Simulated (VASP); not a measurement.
Runs of VASP 6.6.1 on YbPd. Symmetry: Pm-3m, No. 221, cubic system. Conventional cell: a = 3.447 Å, b = 3.447 Å, c = 3.447 Å, α = 90.00°, β = 90.00°, γ = 90.00°. Pd (site symmetry m-3m) is surrounded by 8 Yb at 2.99 Å. Yb (site symmetry m-3m) has 8 Pd at 2.99 Å as nearest neighbours. 

| spin | cell | gap on the mesh (eV) | pressure (GPa) | moment (μB) |
| --- | --- | --- | --- | --- |
| off | as given | 0.23 | 3.7 | - |
| collinear, typed start | parallel moments scaled by 1.5, plain SCF | 0.23 | 4.4 | 0.00 |
| collinear, zero start | as given | 0.23 | 3.6 | 0.00 |
| collinear, typed start | as given | 0.23 | (a) | 0.00 |

Alike in all rows: task single point; level PBE+U; potentials or basis VASP PAW PBE potentials, release 64 (Pd, Yb); Yb f U = 3.3 eV; k mesh 9 × 9 × 9; cutoff (eV) 520; smearing gaussian 0.1 eV.

Q: Estimate the missing entries.

A: (a) 3.8.

Caveats: spin-orbit coupling is left out, which moves the levels of the heavy elements; an odd mesh through Γ misses points on the zone boundary, where band edges often lie.

A k mesh can miss the band edges, and the runs leave out spin-orbit coupling on Pd, Yb.

Run times: 4 timed runs behind this (PBE+U single point; inputs of 2 atoms) took 82 s to 7.3 min of wall time each, on one MPI rank of Intel Xeon Platinum 8259CL (Skylake/Cascade Lake). Launch command: `mpirun -np 1 vasp_std > vasp.out`. The hosts were shared, so the times are rough.
